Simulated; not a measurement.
Crystal: CuO.

```
CELL_PARAMETERS angstrom
1.99097 -2.15355 0.00000
1.99097 2.15355 0.00000
0.00000 0.00000 5.15593
ATOMIC_POSITIONS crystal
Cu 0.50000 0.00000 0.00000
Cu 0.00000 0.50000 0.50000
O 0.50000 0.50000 0.25000
O 0.50000 0.50000 0.75000
```

Measurements of this composition are mostly on another form, of space group No. 15.

Base run:

| Item | Value |
| --- | --- |
| Program | unnamed code |
| Functional | PBEsol |
| Potentials or basis | all-electron LAPW, scalar-relativistic |
| Cutoff | 406 eV (chosen from the basis error) |
| Basis error allowed | 0.002 eV/atom |
| k mesh | 9 × 9 × 5 |
| Occupations | fermi-dirac, width 0.05 eV |
| Spin | no spin polarisation |

Its results: band gap on the k mesh none (metal or under the smearing width); pressure -6.0 GPa.

Q: The run is repeated on the same cell with these changes: hubbard terms from none to Cu d U = 6 eV. What comes out?

A: Band gap on the k mesh none (metal or under the smearing width); pressure -2.7 GPa.

Caveats: the run has no spin polarisation; the density of states is complete only up to the lowest level of the last band computed; semilocal functionals often make such compounds metallic where correlation or magnetic order opens a gap, which also shifts bond lengths (some runs); U is the effective U less J, on atomic orbitals that reach past the spheres (some runs); U without spin polarisation on a metal has little footing (some runs).

Of two timed runs behind this (inputs of 4 atoms), the shorter took 17 s of wall time and the longer 24 s, on 2 threads of Arm Neoverse V2. Launch command: `dft run input.yaml --threads 2 --pin off --max-ram 8192MiB --backend cpu --events-out ev --progress --plain --runs-dir out`. The hosts were shared, and the program was a development build.
